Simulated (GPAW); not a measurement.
Runs of GPAW 26.7.0 on TaO3. The structure is cubic, space group Pm-3m (No. 221). The conventional cell has a = 3.960 Å, b = 3.960 Å, c = 3.960 Å, α = 90.00°, β = 90.00°, γ = 90.00°. Ta (site symmetry m-3m) is surrounded by 6 O at 1.98 Å. Around O (site symmetry 4/mmm) lie 2 Ta at 1.98 Å. The cell comes from a database or a generator and needn't be the stable form of this composition.

```tsv
task	level	potentials or basis	spin	cell	k mesh	cutoff (eV)	maxiter	band path	band points	convergence	spin axis theta (degrees)	gap on the mesh (eV)	pressure (GPa)
band structure	PBEsol	PAW data sets generated in the run's folder for this functional, pw	off	as given	7 × 7 × 7	800	150	GXMGRX,MR	60	-	-	-	-5.0
single point	PBEsol	PAW data sets generated in the run's folder for this functional, pw	off	atoms moved at random, drawn with an rms of 0.05 Å	7 × 7 × 7	800	150	-	-	-	-	none	-5.2
band structure	LDA	the program's PAW data sets (release 1.2.1) made for this functional, pw	off	as given	7 × 7 × 7	800	150	GXMGRX,MR	80	-	-	-	-10.2
single point	PBEsol	PAW data sets generated in the run's folder for this functional, pw	off	as given	7 × 7 × 7	800	150	-	-	-	-	none	-5.0
band structure	PBEsol	PAW data sets generated in the run's folder for this functional, pw	off	as given	7 × 7 × 7	800	150	GXMGRX,MR	80	-	-	-	-5.0
single point	LDA	the program's PAW data sets (release 1.2.1) made for this functional, pw	off	as given	6 × 6 × 6	600	120	-	-	default	-	none	(a)
band structure	PBEsol	PAW data sets generated in the run's folder for this functional, pw	SOC, no magnetisation	as given	7 × 7 × 7	800	150	GXMGRX,MR	60	-	90	-	-5.0
```

Alike in all rows: smearing fermi-dirac 0.05 eV.

Fill in the values left out.

(a) -14.8.

Caveats: an odd number of electrons without spin polarisation forces a metal (some runs); a magnetic or distorted state may lie lower (some runs); spin-orbit coupling is left out, which moves the levels of the heavy elements (some runs); the cutoff is short for stress and forces, so pressures can be off by a GPa or more (some runs); spin-orbit coupling was added after a scalar SCF, so levels and gaps hold it while energy, forces, pressure and moments don't (some runs); this program's spin-orbit splittings come out too wide for heavy elements (some runs).

A k mesh can miss the band edges, and rows without SOC leave out spin-orbit coupling on Ta.

A gap of «none» marks a metal or a gap under the smearing width.

Wall-clock times with 4 atoms in the input: LDA single point, 25 s; PBEsol band structure (3 runs), 57 s to 2.3 min each; LDA band structure, 2.1 min; PBEsol single point (2 runs), 44 s to 6.4 min each. They ran on one thread of Intel Xeon 6975P-C (Granite Rapids) or Intel Xeon Platinum 8259CL (Skylake/Cascade Lake). Each time covers all that its run computed. The hosts were shared, so the times are rough.
